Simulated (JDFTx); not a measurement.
Crystal: CaCl2.

```
CELL_PARAMETERS angstrom
6.40524 0.00000 0.00000
0.00000 6.40524 0.00000
0.00000 0.00000 4.18433
ATOMIC_POSITIONS crystal
Ca 0.00000 0.00000 0.00000
Ca 0.50000 0.50000 0.50000
Cl 0.19680 0.80320 0.50000
Cl 0.30320 0.30320 0.00000
Cl 0.80320 0.19680 0.50000
Cl 0.69680 0.69680 0.00000
```

The cell comes from a database or a generator and needn't be the stable form of this composition.

| Quantity | Value |
| --- | --- |
| Program | JDFTx 1.7.0 (patched build) |
| Task | single point |
| Functional | PBEsol |
| Potentials or basis | PseudoDojo-SR-PBEsol-0.4.1-standard with smoothed tails |
| Cutoff | 925 eV |
| Density cutoff | 7401 eV |
| k mesh | 4 × 4 × 7 |
| Occupations | fermi-dirac, width 0.05 eV |
| Spin | no spin polarisation |

On this cell: pressure -1.1 GPa; largest force 0.054 eV/Å; band gap on the k mesh 5.23 eV, direct.

The same run follows on a disturbed copy (atoms moved at random, drawn with an rms of 0.05 Å):

```
CELL_PARAMETERS angstrom
6.40524 0.00000 0.00000
0.00000 6.40524 0.00000
0.00000 0.00000 4.18433
ATOMIC_POSITIONS crystal
Ca 0.00572 0.00793 0.00553
Ca 0.50213 0.50134 0.49156
Cl 0.19380 0.80494 0.49306
Cl 0.31053 0.29752 0.00057
Cl 0.80359 0.19870 0.49867
Cl 0.69658 0.69176 0.99226
```

Q: What changes?

A: The energy moves by +2.5 meV/atom; pressure -1.0 GPa; largest force 0.294 eV/Å; band gap on the k mesh 5.25 eV, direct.

Forces in eV/Å, atoms in the order of the input:
```
Ca  -0.185 -0.167 -0.157
Ca  -0.039  0.033  0.073
Cl   0.025 -0.028  0.110
Cl   0.053  0.104 -0.081
Cl   0.069 -0.056  0.043
Cl   0.078  0.114  0.013
```

Stress tensor (GPa, compression positive):
```
-0.91  0.04  0.12
 0.04 -0.94  0.01
 0.12  0.01 -1.14
```

Caveats: the empty levels aren't tightly converged; an odd mesh through Γ misses points on the zone boundary, where band edges often lie.

Time and hardware: of two timed runs behind this (PBEsol single point; inputs of 6 atoms), the shorter needed 9.2 min of wall time and the longer 23 min, on one thread of Intel Xeon Platinum 8488C (Sapphire Rapids). Launch command: `jdftx -c 1 -i CaCl2.in -o CaCl2.out`. The hosts were shared with other jobs.
